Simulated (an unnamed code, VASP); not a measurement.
ScAl in VASP and in the unnamed code

```
CELL_PARAMETERS angstrom
3.41470 0.00000 0.00000
0.00000 3.41470 0.00000
0.00000 0.00000 3.41470
ATOMIC_POSITIONS crystal
Sc 0.50000 0.50000 0.50000
Al 0.00000 0.00000 0.00000
```

Change from the starting cell: volume scaled by 1.04.

Alike in both runs: task single point; functional PBE; k mesh 8 × 8 × 8; occupations fermi-dirac, width 0.05 eV; no spin polarisation.

|  | VASP | unnamed code |
| --- | --- | --- |
| version | VASP 6.6.1 | unnamed code |
| potentials or method | VASP PAW PBE potentials, release 64 (Sc_sv, Al) | unnamed-code PAW |
| plane-wave cutoff (eV) | 520 | 420 |
| valence electrons in the cell | 14 | 14 |

```csv
,VASP,unnamed code,unnamed code less VASP
gap on the k mesh at the Fermi level (eV),none,none,-
pressure (GPa),-2.2,-2.3,-0.06
```

A gap of «none» marks a metal or a gap that the smearing closes.

How long it took:

|  | VASP | unnamed code |
| --- | --- | --- |
| wall time | not given | 0.96 s |
| run on | 1 core | 2 threads |
| processor | Intel Xeon Platinum 8488C (Sapphire Rapids) | Intel Xeon Platinum 8375C (Ice Lake) |
| launch command | `mpirun -np 1 vasp_std > vasp.out` | `dft run input.yaml --threads 2 --pin off --max-ram 5120MiB --backend cpu --events-out ev --progress --plain --runs-dir out` |

Each time is that of a single run on a host shared with other jobs, which can slow it. A time includes anything else that the run computed. The unnamed code was a development build. These times show the scale of the cost.
